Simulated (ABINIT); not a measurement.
The system is NbSiAs.

```
Nb As Si
1.0
     3.49080    0.00000    0.00000
     0.00000    3.49080    0.00000
     0.00000    0.00000    7.89920
Nb As Si
2 2 2
Direct
  0.00000 0.50000 0.74420
  0.50000 0.00000 0.25580
  0.00000 0.50000 0.38830
  0.50000 0.00000 0.61170
  0.50000 0.50000 0.00000
  0.00000 0.00000 0.00000
```

```yaml
Program: ABINIT 10.8.3 (patched build)
Task: single point
Functional: PBE
Potentials_or_basis: JTH PAW PBE v2.0
Cutoff: 435 eV
k_mesh: 8 × 8 × 4
Occupations: fermi-dirac, width 0.05 eV
Spin: no spin polarisation
```

On this cell: pressure 2.6 GPa; largest force 0.328 eV/Å; band gap on the k mesh none (metal or under the smearing width).

The same run follows on a disturbed copy (atoms moved at random, drawn with an rms of 0.05 Å):

```
Nb As Si
1.0
     3.49080    0.00000    0.00000
     0.00000    3.49080    0.00000
     0.00000    0.00000    7.89920
Nb As Si
2 2 2
Cartesian
  -0.0148 1.7501 5.8881
  1.7786 -0.0147 2.0417
  0.0089 1.6941 3.0937
  1.7232 0.0078 4.8308
  1.7516 1.7337 0.0230
  0.0177 -0.0364 -0.0341
```

Task: What changes?

Result: The energy (extrapolated to zero smearing) moves by +5.9 meV/atom; pressure 2.6 GPa; largest force 0.723 eV/Å; band gap on the k mesh none (metal or under the smearing width).

Forces in eV/Å, atoms in the order of the input:
```
Nb   0.057 -0.194  0.150
Nb  -0.281 -0.260 -0.613
As   0.155  0.324 -0.076
As   0.087 -0.061  0.048
Si   0.029 -0.177 -0.023
Si  -0.048  0.367  0.514
```

Stress tensor (GPa, compression positive):
```
 2.32  0.02 -0.35
 0.02  2.98  0.90
-0.35  0.90  2.63
```

Run times: of two timed runs behind this (PBE single point; inputs of 6 atoms), the shorter took 3.6 min of wall time and the longer 14 min, on one thread of Intel Xeon Platinum 8559C (Emerald Rapids). Launch command: `abinit run.abi > log 2>&1`. The hosts were shared with other jobs.
